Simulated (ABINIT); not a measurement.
# InP (P6_3mc) in ABINIT: notebook

The runs below take InP through single point, with HSE06.

Everything below comes from runs of ABINIT 10.8.3 (patched build). Logs are shortened: lines on timing, memory, paths and dates and some standing lists are left out, and cuts for length are marked. The log counts tension as positive stress, the text compression.

### 1 The structure

The structure is hexagonal, space group P6_3mc (No. 186). The conventional cell has a = 4.168 Å, b = 4.168 Å, c = 6.840 Å, α = 90.00°, β = 90.00°, γ = 120.00°. Around In (site symmetry 3m) lie 4 P at 2.55 to 2.56 Å. Around P (site symmetry 3m) lie 4 In at 2.55 to 2.56 Å.

Measurements of this composition are mostly on another form, of space group No. 216.

### 2 Single point, HSE06

Contents of run.abi:

```
pp_dirpath "./"
pseudos "49_In_13_2.5_3.1_pbe_n_v1.0.psp8, 15_P_5_1.8_1.9_pbe_n_v1.0.psp8"

acell 7.8765875919 7.8765875918 12.9257079275
rprim
     1.0000000000     0.0000000000     0.0000000000
    -0.5000000000     0.8660254038     0.0000000000
     0.0000000000     0.0000000000     1.0000000000
ntypat 2
znucl 49 15
natom 4
typat 1 1 2 2
xred
     0.3333333333     0.6666666667     0.0001962500
     0.6666666667     0.3333333333     0.5001962500
     0.3333333333     0.6666666667     0.3748047500
     0.6666666667     0.3333333333     0.8748047500

ecut 18.0

kptopt 1
ngkpt 3 3 2
nshiftk 1
shiftk 0.0 0.0 0.0

ixc -428
hyb_mixing_sr 0.25

nband 22
occopt 3
tsmear 0.05 eV

nstep 60
toldfe 1.0e-7

iomode 3
prtwf 0
prtden 0
prteig 0
prtebands 0
prtvol 2
```

Potentials or basis: SPMS NC PBE v1.0.

Started as:

```bash
$ mpirun --bind-to none -np 4 abinit run.abi > log 2>&1
```

run.abo:

```text
.Version 10.8.3 of ABINIT
 Symmetries : space group P6_3 m c (#186); Bravais hP (primitive hexag.)
================================================================================
 Values of the parameters that define the memory need of the present run
     intxc =       0    ionmov =       0      iscf =       7    lmnmax =       6
     lnmax =       6     mgfft =      50  mpssoang =       3    mqgrid =    3001
     natom =       4  nloc_mem =       1    nspden =       1   nspinor =       1
    nsppol =       1      nsym =      12    n1xccc =    2501    ntypat =       2
    occopt =       3   xclevel =       2
       mpw =        2541          nfft =       51200          nkpt =           6
================================================================================
================================================================================

--------------------------------------------------------------------------------
------------- Echo of variables that govern the present computation ------------
--------------------------------------------------------------------------------
 -outvars: echo values of preprocessed input variables --------
            acell      7.8765875919E+00  7.8765875918E+00  1.2925707927E+01 Bohr
              amu      1.14820000E+02  3.09737620E+01
             ecut      1.80000000E+01 Hartree
   hyb_mixing_sr       2.5000000000E-01
              ixc        -428
         kptrlatt        3    0    0      0    3    0      0    0    2
          kptrlen      2.36297628E+01
            natom           4
            nband          22
          nbandhf          22
            ngfft          32      32      50
             nkpt           6
           nkpthf          18
            nstep          60
             nsym          12
           ntypat           2
           occopt           3
           prtden           0
        prtebands           0
           prteig           0
           prtvol           2
            prtwf           0
            rprim      1.0000000000E+00  0.0000000000E+00  0.0000000000E+00
                      -5.0000000000E-01  8.6602540380E-01  0.0000000000E+00
                       0.0000000000E+00  0.0000000000E+00  1.0000000000E+00
          spgroup         186
           toldfe      1.00000000E-07 Hartree
           tsmear      1.83746611E-03 Hartree
            typat      1  1  2  2
          usefock           1
           xangst      1.7638858600E-11  2.4064598061E+00  1.3423480503E-03
                       2.0840553253E+00  1.2032299030E+00  3.4213373807E+00
                       1.7638858600E-11  2.4064598061E+00  2.5636607665E+00
                       2.0840553253E+00  1.2032299030E+00  5.9836557991E+00
            xcart      3.3332611928E-11  4.5475499665E+00  2.5366701808E-03
                       3.9382937960E+00  2.2737749833E+00  6.4653906339E+00
                       3.3332611928E-11  4.5475499665E+00  4.8446167283E+00
                       3.9382937960E+00  2.2737749833E+00  1.1307470692E+01
             xred      3.3333333333E-01  6.6666666667E-01  1.9625000000E-04
                       6.6666666667E-01  3.3333333333E-01  5.0019625000E-01
                       3.3333333333E-01  6.6666666667E-01  3.7480475000E-01
                       6.6666666667E-01  3.3333333333E-01  8.7480475000E-01
            znucl       49.00000   15.00000

================================================================================

 chkinp: Checking input parameters for consistency.

================================================================================
== DATASET  1 ==================================================================

--- !DatasetInfo
iteration_state: {dtset: 1, }
dimensions: {natom: 4, nkpt: 6, mband: 22, nsppol: 1, nspinor: 1, nspden: 1, mpw: 2541, }
cutoff_energies: {ecut:  18.0, pawecutdg:  -1.0, }
electrons: {nelect:   3.60000000E+01, charge:   0.00000000E+00, occopt:   3.00000000E+00, tsmear:   1.83746611E-03, }
meta: {optdriver: 0, ionmov: 0, optcell: 0, iscf: 7, paral_kgb: 0, }
...

 Real(R)+Recip(G) space primitive vectors, cartesian coordinates (Bohr,Bohr^-1):
 R(1)=  7.8765876  0.0000000  0.0000000  G(1)=  0.1269585  0.0732995  0.0000000
 R(2)= -3.9382938  6.8213249  0.0000000  G(2)=  0.0000000  0.1465991  0.0000000
 R(3)=  0.0000000  0.0000000 12.9257079  G(3)=  0.0000000  0.0000000  0.0773652
 Unit cell volume ucvol=  6.9448230E+02 bohr^3
 Angles (23,13,12)=  9.00000000E+01  9.00000000E+01  1.20000000E+02 degrees

[... 121 lines left out ...]
    1       0.000000000000      0.000000000000     -0.013507617134
    2       0.000000000000      0.000000000000     -0.013507617134
    3       0.000000000000      0.000000000000      0.013717618679
    4       0.000000000000      0.000000000000      0.013717618679

 cartesian coordinates (angstrom) at end:
    1      0.00000000001764     2.40645980608358     0.00134234805033
    2      2.08405532525238     1.20322990304179     3.42133738074079
    3      0.00000000001764     2.40645980608358     2.56366076645758
    4      2.08405532525238     1.20322990304179     5.98365579914804

 cartesian forces (hartree/bohr) at end:
    1     -0.00000000000000    -0.00000000000000     0.00105314292905
    2     -0.00000000000000    -0.00000000000000     0.00105314292905
    3     -0.00000000000000    -0.00000000000000    -0.00105314292905
    4     -0.00000000000000    -0.00000000000000    -0.00105314292905
 frms,max,avg= 6.0803235E-04 1.0531429E-03   0.000E+00  0.000E+00 -8.123E-06 h/b

 cartesian forces (eV/Angstrom) at end:
    1     -0.00000000000000    -0.00000000000000     0.05415478679673
    2     -0.00000000000000    -0.00000000000000     0.05415478679673
    3     -0.00000000000000    -0.00000000000000    -0.05415478679673
    4     -0.00000000000000    -0.00000000000000    -0.05415478679673
 frms,max,avg= 3.1266281E-02 5.4154787E-02   0.000E+00  0.000E+00 -4.177E-04 e/A
 length scales=  7.876587591900  7.876587591800 12.925707927500 bohr
              =  4.168110650487  4.168110650434  6.839990065381 angstroms
 Fermi (or HOMO) energy (hartree) =   0.15453   Average Vxc (hartree)=  -0.28964
 Eigenvalues (hartree) for nkpt=   6  k points:
 kpt#   1, nband= 22, wtk=  0.05556, kpt=  0.0000  0.0000  0.0000 (reduced coord)
  -0.41989   -0.41335   -0.41299   -0.41299   -0.41195   -0.41195   -0.40720   -0.40720
  -0.40585   -0.40585   -0.33582   -0.26501   -0.10154    0.08672    0.08672    0.12743
   0.12995    0.12995    0.17762    0.19710    0.29691    0.29737
      occupation numbers for kpt#   1
   2.00000    2.00000    2.00000    2.00000    2.00000    2.00000    2.00000    2.00000
   2.00000    2.00000    2.00000    2.00000    2.00000    2.00000    2.00000    2.00000
   2.00000    2.00000    0.00001    0.00000    0.00000    0.00000
 kpt#   2, nband= 22, wtk=  0.33333, kpt=  0.3333  0.0000  0.0000 (reduced coord)
  -0.42174   -0.41836   -0.41196   -0.41168   -0.40993   -0.40987   -0.40791   -0.40691
  -0.40659   -0.40537   -0.29362   -0.24041   -0.09690   -0.02497   -0.01138    0.04504
   0.07976    0.09733    0.22743    0.24817    0.30294    0.33275
      occupation numbers for kpt#   2
   2.00000    2.00000    2.00000    2.00000    2.00000    2.00000    2.00000    2.00000
   2.00000    2.00000    2.00000    2.00000    2.00000    2.00000    2.00000    2.00000
   2.00000    2.00000    0.00000    0.00000    0.00000    0.00000
 kpt#   3, nband= 22, wtk=  0.11111, kpt=  0.3333  0.3333  0.0000 (reduced coord)
[... 16 lines left out ...]
  -0.42002   -0.42002   -0.41112   -0.41112   -0.41074   -0.41074   -0.40718   -0.40718
  -0.40606   -0.40606   -0.27182   -0.27182   -0.06652   -0.06652    0.05204    0.05204
   0.06779    0.06779    0.23009    0.23009    0.29503    0.29503
      occupation numbers for kpt#   5
   2.00000    2.00000    2.00000    2.00000    2.00000    2.00000    2.00000    2.00000
   2.00000    2.00000    2.00000    2.00000    2.00000    2.00000    2.00000    2.00000
   2.00000    2.00000    0.00000    0.00000    0.00000    0.00000
 kpt#   6, nband= 22, wtk=  0.11111, kpt=  0.3333  0.3333  0.5000 (reduced coord)
  -0.42084   -0.42084   -0.41054   -0.41054   -0.41044   -0.41044   -0.40673   -0.40673
  -0.40665   -0.40665   -0.24388   -0.24388   -0.09945   -0.09945    0.00136    0.00136
   0.07084    0.07084    0.24723    0.24723    0.32986    0.32986
      occupation numbers for kpt#   6
   2.00000    2.00000    2.00000    2.00000    2.00000    2.00000    2.00000    2.00000
   2.00000    2.00000    2.00000    2.00000    2.00000    2.00000    2.00000    2.00000
   2.00000    2.00000    0.00000    0.00000    0.00000    0.00000
 Total charge density [el/Bohr^3]
)     Maximum=    7.2483E-01  at reduced coord.    0.7500    0.4688    0.5200
)Next maximum=    7.2483E-01  at reduced coord.    0.7188    0.4688    0.5200
)     Minimum=    1.1944E-03  at reduced coord.    0.0000    0.0000    0.1800
)Next minimum=    1.1944E-03  at reduced coord.    0.0000    0.0000    0.6800
   Integrated=    3.6000E+01

--- !EnergyTerms
iteration_state     : {dtset: 1, }
comment             : Components of total free energy in Hartree
kinetic             :  7.13551541020894E+01
hartree             :  3.09250705591549E+01
xc                  : -3.54868125039861E+01
Ewald energy        : -8.89734516014003E+01
psp_core            :  4.48743158044348E+00
local_psp           : -9.17600433663615E+01
non_local_psp+x     : -2.66939749062183E+01
internal            : -1.36146626136279E+02
'-kT*entropy'       : -1.99964284404923E-08
total_energy        : -1.36146626156275E+02
...

--- !EnergyTermsDC
iteration_state     : {dtset: 1, }
comment             : '"Double-counting" decomposition of free energy'
band_energy         : -9.09822412886716E+00
Ewald energy        : -8.89734516014003E+01
psp_core            :  4.48743158044348E+00
xc_dc               : -4.25622490845387E+01
internal            : -1.36146493234363E+02
'-kT*entropy'       : -1.99964284404923E-08
total_energy_dc     : -1.36146493254359E+02
...

 Cartesian components of stress tensor (hartree/bohr^3)
  sigma(1 1)=  4.77423917E-05  sigma(3 2)=  0.00000000E+00
  sigma(2 2)=  4.77423916E-05  sigma(3 1)=  0.00000000E+00
  sigma(3 3)=  9.43325960E-05  sigma(2 1)= -4.77126054E-14

-Cartesian components of stress tensor (GPa)         [Pressure= -1.8615E+00 GPa]
- sigma(1 1)=  1.40462966E+00  sigma(3 2)=  0.00000000E+00
- sigma(2 2)=  1.40462966E+00  sigma(3 1)=  0.00000000E+00
- sigma(3 3)=  2.77536079E+00  sigma(2 1)= -1.40375332E-09

== END DATASET(S) ==============================================================
================================================================================

 -outvars: echo values of variables after computation  --------
            acell      7.8765875919E+00  7.8765875918E+00  1.2925707927E+01 Bohr
           etotal     -1.3614662616E+02
            fcart     -0.0000000000E+00 -0.0000000000E+00  1.0531429291E-03
                      -0.0000000000E+00 -0.0000000000E+00  1.0531429291E-03
                      -0.0000000000E+00 -0.0000000000E+00 -1.0531429291E-03
                      -0.0000000000E+00 -0.0000000000E+00 -1.0531429291E-03
            rprim      1.0000000000E+00  0.0000000000E+00  0.0000000000E+00
                      -5.0000000000E-01  8.6602540380E-01  0.0000000000E+00
                       0.0000000000E+00  0.0000000000E+00  1.0000000000E+00
           strten      4.7742391680E-05  4.7742391611E-05  9.4332596026E-05
                       0.0000000000E+00  0.0000000000E+00 -4.7712605396E-14
           xangst      1.7638858600E-11  2.4064598061E+00  1.3423480503E-03
                       2.0840553253E+00  1.2032299030E+00  3.4213373807E+00
                       1.7638858600E-11  2.4064598061E+00  2.5636607665E+00
                       2.0840553253E+00  1.2032299030E+00  5.9836557991E+00
             xred      3.3333333333E-01  6.6666666667E-01  1.9625000000E-04
                       6.6666666667E-01  3.3333333333E-01  5.0019625000E-01
                       3.3333333333E-01  6.6666666667E-01  3.7480475000E-01
                       6.6666666667E-01  3.3333333333E-01  8.7480475000E-01
 Calculation completed.
```

Run time: 4.5 min. Hardware: 4 MPI ranks of Arm Neoverse V2, shared host; peak memory 0.36 GiB.

These settings aren't checked as converged: the numbers below hold their error.

What came out:

- Free energy: -3704.7384 eV
- Largest force: 0.054 eV/Å
- Band gap on the k mesh: 1.30 eV, direct
- Valence electrons inside the program's atomic spheres: In 9.84; P 2.73

Caveat: the k mesh is coarse (spacing up to 0.58 Å⁻¹), so the values aren't converged, least of all with exact exchange; exact exchange is summed on a coarse mesh, which widens gaps by tenths of an eV; the cutoff is too short for stress, so the log's stress isn't used; Libxc's HSE differs a little from that of other programs; the potentials were made for another functional, which shifts forces and pressure; spin-orbit coupling is left out, which moves the levels of the heavy elements.

[end of part 1 of 2]
